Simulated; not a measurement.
## Y2SeO2: axial (c/a) deformation path

The calculation used an electronic-structure code, DFT PBE, scalar-relativistic, plane waves, PAW. The runs took a 420 eV cutoff, a Γ-centred 9×9×6 mesh and Gaussian smearing (0.05 eV). No spin polarisation. Energies are free energies at this smearing, counted from the undisturbed cell; pressure is positive in compression.

Zero of the scan (as given, not relaxed at this level; it stands at 1.5 GPa, and it needn't be the usual structure):

```xyz
5
Lattice="3.8306 0.0000 0.0000 -1.9153 3.3174 0.0000 0.0000 0.0000 6.7995" Properties=species:S:1:pos:R:3 pbc="T T T"
Y     0.0000    2.2116    1.9787
Y     1.9153    1.1058    4.8208
Se    0.0000    0.0000    0.0000
O     0.0000    2.2116    4.2541
O     1.9153    1.1058    2.5454
```

At fixed volume and fractional coordinates, lengths along (0.000, 0.000, 1.000) are scaled against those across it; ρ is that ratio over its starting value.

```csv
ρ,ΔE (meV/atom),pressure (GPa),gap on the mesh (eV)
0.850,124.3,?,?
0.920,?,2.5,?
0.960,8.4,1.8,2.37
1.000,0.0,1.5,2.17
1.050,10.3,1.7,1.88
1.100,41.4,2.3,1.55
1.200,157.3,4.7,0.78
```

Task: Give the withheld values.

Result: pressure (GPa) at ρ = 0.850: 5.1; gap on the mesh (eV) at ρ = 0.850: 2.76; ΔE (meV/atom) at ρ = 0.920: 33.3; gap on the mesh (eV) at ρ = 0.920: 2.54.

Cost: 7 runs of about 2 core-minutes in all, on Arm Neoverse N1 (shared hosts).